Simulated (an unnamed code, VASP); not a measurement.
# HfSiO4 (I4_1/amd): VASP beside the unnamed code

Wanted: the spread between two codes on one cell, functional and k mesh. The cell is taken from a series of runs on this material, whose earlier steps may have relaxed, scaled, displaced or heated it; both programs get it as it stands.

Method: plane waves, with VASP 6.6.1 beside it; PBEsol, in the unnamed code.

## Step 1: Set-up

The structure is tetragonal, space group I4_1/amd (No. 141). Conventional cell: a = 6.553 Å, b = 6.553 Å, c = 5.964 Å, α = 90.00°, β = 90.00°, γ = 90.00°. Hf has 8 O at 2.10 to 2.26 Å nearest. Si has 4 O at 1.62 Å nearest. O has 1 Si at 1.62 Å and 2 Hf at 2.10 to 2.26 Å nearest. Farther neighbours and most contacts between anions are not listed.

## Step 2: unnamed code: relaxation of cell and atoms, PBEsol

The unnamed code runs on its default PAW (the set named soft_2) files.

The relaxed volume is the usual yardstick between codes: in a stiff, nearly cubic crystal its relative difference is about their pressure difference at one cell divided by the bulk modulus.

Input file input.yaml:

```yaml
crystal:
  lattice:
    - [-3.2767017, 3.2767017, 2.982247]
    - [3.2767017, -3.2767017, 2.982247]
    - [3.2767017, 3.2767017, -2.982247]
  atoms:
    - { symbol: Hf, position: [0.0, 0.0, 0.0] }
    - { symbol: Hf, position: [0.75, 0.25, 0.5] }
    - { symbol: Si, position: [0.25, 0.75, 0.5] }
    - { symbol: Si, position: [0.5, 0.5, 0.0] }
    - { symbol: O, position: [0.13408755, 0.31920077, 0.81488678] }
    - { symbol: O, position: [0.06920077, 0.75431399, 0.68511322] }
    - { symbol: O, position: [0.06920077, 0.38408755, 0.31488678] }
    - { symbol: O, position: [0.50431399, 0.31920077, 0.18511322] }
    - { symbol: O, position: [0.68079923, 0.49568601, 0.81488678] }
    - { symbol: O, position: [0.61591245, 0.93079923, 0.68511322] }
    - { symbol: O, position: [0.24568601, 0.93079923, 0.31488678] }
    - { symbol: O, position: [0.68079923, 0.86591245, 0.18511322] }
basis:
  ecutwfc: 420
  xc_grid: 2
hamiltonian:
  xc: pbesol
kpoints:
  mp_grid: { grid: [6, 6, 6] }
scf:
  occupations: { method: fixed }
  max_iter: 100
relax:
  f_tol: 0.005
  max_steps: 60
  cell: {}
output:
  forces: true
  stress: true
checkpoint:
  write: "../cell.run"
  compress: false
  write_wavefunctions: false
  write_every: 100000
```

Run with:

```console
dft run input.yaml --threads 32 --pin off --max-ram 131891MiB --backend cpu --events-out ev --progress --plain --runs-dir out
```

Numbers of over 12 decimals in the logs are rounded to 6 here.

Log:

```text
Engine: dft, aarch64-unknown-linux-gnu
Pseudopotentials: kind: paw
Pseudopotential: Hf, paw, valence charge 26, recommended cutoff 420 eV (normal), Hf.paw
Pseudopotential: Si, paw, valence charge 4, recommended cutoff 420 eV (normal), Si.paw
Pseudopotential: O, paw, valence charge 6, recommended cutoff 420 eV (normal), O.paw
Functional definition: PBEsol
  exchange = pbesol_x
  correlation = pbesol_c
Crystal: 12 atoms, lattice volume = 128.079 Å³
Basis set: ecut = 420 eV, 2497 PW (Γ), exchange–correlation on 80×80×80 points (8 copies of the dense FFT grid, shifted against one another)
Bands: 66, of which v1, the nominal top of the filled ones, is band 54 counted from 1 (53 counted from 0)
Symmetry: 16 space group operations
Space group: I41/amd (ITA 141), of the structure as read, at distance tolerance 5.0e-5 Å
k-points: 30 of 216
Non-local potential: Hf, projectors of the file, l = 0: 3, l = 1: 2, l = 2: 2, l = 3: 3
Non-local potential: Si, projectors of the file, l = 0: 2, l = 1: 2, l = 2: 2
Non-local potential: O, projectors of the file, l = 0: 2, l = 1: 2, l = 2: 1
PAW form: soft (Blöchl's): semilocal exchange-correlation on the pseudo side does not see the compensation charge
PAW frozen core: Hf, regenerated for the run's functional, and the local potential with it (the file was generated under x = pbe(κ = 0.804, μ = 0.219515), c = pbe(β = 0.066725))
PAW frozen core: Si, regenerated for the run's functional, and the local potential with it (the file was generated under x = pbe(κ = 0.804, μ = 0.219515), c = pbe(β = 0.066725))
PAW frozen core: O, regenerated for the run's functional, and the local potential with it (the file was generated under x = pbe(κ = 0.804, μ = 0.219515), c = pbe(β = 0.066725))
PAW one-centre angular grid: Hf, 590 points (default); XC on 64 Gauss nodes
PAW one-centre angular grid: Si, 110 points (default); XC on 64 Gauss nodes
PAW one-centre angular grid: O, 110 points (default); XC on 64 Gauss nodes
Initial density: superposition of atomic densities (neutral atoms: chi_scale 0, normalization atom), corrected by the library's trained network
Initial wavefunctions: pseudopotential atomic-orbital guess
Functional: x = pbesol(κ = 0.804, μ = 0.123457), c = pbesol(β = 0.046)
SCF iter   1: F=—  HF=-36944.329289 eV  |Δ(HF+E_count)|=         —  Δρ=1.68e-2  dr2=2.99e-1  Hψ=6974
preconditioner: auto → Resta (q_TF=auto, 2.652 Å⁻¹)  ε∞=4.6  [insulator: Δε(μ)=5.163 eV  Ē_g=17.551 eV  n_scr=42 (ndim 8)  ℏωp=33.5 eV  f_vac=0.042  ε∞_Penn≈4.6]
SCF iter   2: F=—  HF=-36944.247730 eV  |Δ(HF+E_count)|=   8.16e-2  Δρ=2.39e-3  dr2=3.03e-3  Hψ=3074
SCF iter   3: F=—  HF=-36944.247924 eV  |Δ(HF+E_count)|=   1.94e-4  Δρ=1.27e-3  dr2=1.16e-3  Hψ=3234
automatic band count: iteration 3 solves 64 bands in place of 66: the levels show a gap, and the empty bands left out lie too high to hold charge; the band table lists the bands solved (type scf.n_extra_bands for more)
SCF iter   4: F=—  HF=-36944.248268 eV  |Δ(HF+E_count)|=   3.44e-4  Δρ=4.39e-4  dr2=1.55e-4  Hψ=3503
SCF iter   5: F=—  HF=-36944.248204 eV  |Δ(HF+E_count)|=   6.38e-5  Δρ=1.01e-4  dr2=8.17e-6  Hψ=2803
SCF iter   6: F=—  HF=-36944.248230 eV  |Δ(HF+E_count)|=   2.59e-5  Δρ=1.92e-5  dr2=4.57e-7  Hψ=3479
SCF iter   7: F=-36944.248230 eV  HF=-36944.248230 eV  |Δ(HF+E_count)|=   1.80e-7  Δρ=4.49e-6  dr2=2.39e-8  Hψ=7057
SCF 1 converged in 7 iterations: F = -36944.248230 eV  dr2 = 2.39e-8
  greatest PAW one-centre occupation: 0.999 electrons in one spin orbital (limit 2), on the Hf atom at site 1 (counted from 0), in its partial waves of l = 3
relax step   1: F+E_penalty+E_count = -36944.24823004 eV  Δ(F+E_penalty+E_count) = +0.000e0 eV  max|allowed force component| = 1.447e-1 eV/Å  Δτ_max = 0.0000 Å  P = +2.203 GPa  Ω = 128.079 Å³  (7 SCF iters, dr2 threshold 1.00e-7 eV, accepted)
[...]
relax step   5: F+E_penalty+E_count = -36944.25340059 eV  Δ(F+E_penalty+E_count) = -1.379e-4 eV  max|allowed force component| = 5.678e-3 eV/Å  Δτ_max = 0.0010 Å  P = -0.040 GPa  Ω = 129.196 Å³  energy of the carried Pulay correction = -5.598e-3 eV  (5 SCF iters, dr2 threshold 2.84e-8 eV, accepted)
[...]
relax step   6: F+E_penalty+E_count = -36944.25346672 eV  Δ(F+E_penalty+E_count) = -6.612e-5 eV  max|allowed force component| = 1.388e-4 eV/Å  Δτ_max = 0.0004 Å  P = -0.001 GPa  Ω = 129.185 Å³  energy of the carried Pulay correction = -5.543e-3 eV  (4 SCF iters, dr2 threshold 1.18e-8 eV, accepted)
[...]
relax step   7: F+E_penalty+E_count = -36944.25964138 eV  Δ(F+E_penalty+E_count) = -6.175e-3 eV  max|allowed force component| = 1.529e-4 eV/Å  Δτ_max = 0.0000 Å  P = +0.083 GPa  Ω = 129.185 Å³  stress off target by 1.13e-1 GPa  SCF on the basis re-selected at this cell (its energy is not comparable with the rows above)  (6 SCF iters)
[...]
relax step   8: F+E_penalty+E_count = -36944.25940441 eV  Δ(F+E_penalty+E_count) = +2.370e-4 eV  max|allowed force component| = 1.511e-4 eV/Å  Δτ_max = 0.0002 Å  P = +0.002 GPa  Ω = 129.235 Å³  energy of the carried Pulay correction = -2.590e-4 eV  (5 SCF iters, dr2 threshold 3.21e-8 eV, accepted)
[...]
relax step   9: F+E_penalty+E_count = -36944.25961705 eV  Δ(F+E_penalty+E_count) = -2.126e-4 eV  max|allowed force component| = 1.366e-4 eV/Å  Δτ_max = 0.0000 Å  P = +0.004 GPa  Ω = 129.235 Å³  stress off target by 6.27e-3 GPa  SCF on the basis re-selected at this cell (its energy is not comparable with the rows above)  (5 SCF iters)
basis re-selected at this cell: Δ(F+E_penalty+E_count) = -2.126e-4 eV, ΔP = +0.002 GPa vs the last step (what re-selecting the basis moved, of the pressure what is left beyond the Pulay correction that the steps carried, after the strain that the cell walked since its last selection, with what the two solves' SCF thresholds leave and, on support functions, any second-order correction that the steps lacked; it is no m
SCF converged after 5 iterations
Free energy (F): -36944.259617 eV
Harris-Foulkes:  -36944.259617 eV  (|F-HF|=7.28e-12)
Internal energy: -36944.259617 eV  (E = F + TS)
E sigma→0 (E₀):  -36944.259617 eV
Fermi energy:    9.896515 eV
--- Per-component energies (eV) ---
  E_band       = -219.674051
  E_kinetic    = 2342.895391
  E_local      = -16000.785999  (includes V_loc(G=0)·N_el)
  E_nonlocal   = -2038.710332
  E_hartree    = 7151.837852
  E_xc         = -1290.717889
  E_vxc        = -1377.929024  (∫ρ·V_xc dr)
  E_paw        = -15833.222557  (= ΣΔE_a)
  E_vpaw       = 2551.159544  (= ΣTr[D̂ρ^β])
  E_aug_tail   = 0.019960  (compensation charges beyond the density's cutoff)
  E_ewald      = -11278.423651
  E_core_change = 2.847608  (= ΣΔE_core)
  E_smearing   = -0.000000  (= −TS)
  E_closure    = -0.000000  (closes the sum)
  Σ components = -36944.259617   (vs F -36944.259617, Δ=0.00e0)
--- Forces (eV/Å), atoms counted from 1 ---
  atom   1  Hf     0.00000000     0.00000000     0.00000000
  atom   2  Hf    -0.00000000    -0.00000000     0.00000000
  atom   3  Si     0.00000000     0.00000000     0.00000000
  atom   4  Si    -0.00000000    -0.00000000     0.00000000
  atom   5  O      0.00000000    -0.00013658    -0.00000098
  atom   6  O      0.00013658     0.00000000    -0.00000098
  [... 6 more lines of this table ...]
  max |Σ_I F_I| component: 5.85e-18 eV/Å
--- Stress (GPa, compression-positive) ---
        0.006267       0.000000      -0.000000
        0.000000       0.006267       0.000000
        0.000000      -0.000000      -0.001549
  P = ⅓ Tr σ = 0.0037 GPa (0.037 kbar)
--- Relaxed structure (7 steps of the walk, 7 accepted, 2 SCFs on fresh bases) ---
  F+E_penalty+E_count = -36944.25961705 eV   max|allowed force component| = 1.366e-4 eV/Å   (the final SCF, on the basis selected at the relaxed cell)
  cell:  # Å, volume = 129.2355 Å³
    - [-3.291012, 3.291012, 2.983067]
    - [3.291012, -3.291012, 2.983067]
    - [3.291012, 3.291012, -2.983067]
  atoms:
    - { symbol: Hf, position: [0, 0, 0] }
    - { symbol: Hf, position: [0.750000, 0.25, 0.500000] }
    - { symbol: Si, position: [0.25, 0.750000, 0.500000] }
    - { symbol: Si, position: [0.500000, 0.500000, 0] }
    - { symbol: O, position: [0.133333, 0.318125, 0.815208] }
    - { symbol: O, position: [0.068125, 0.752917, 0.684792] }
  [... 6 more lines of this table ...]
```

Wall time 5 s (32 threads of Arm Neoverse V2, shared host).

[end of part 1 of 2]

[Lines on the potential files, build, host, timing and source positions are cut from VASP's logs without a mark.]

[Logs are printed without paths, hosts, clocks, repeated set-up lines and the standing remarks that a program may print on its own settings, such as how far it seeks lower states.]

[Hosts, paths, dates, database ids (printed as entryN), source tags and the programs' standing remarks are cut or masked in the printed files.]

[VASP runs that did not converge can be left out without a line of their own.]
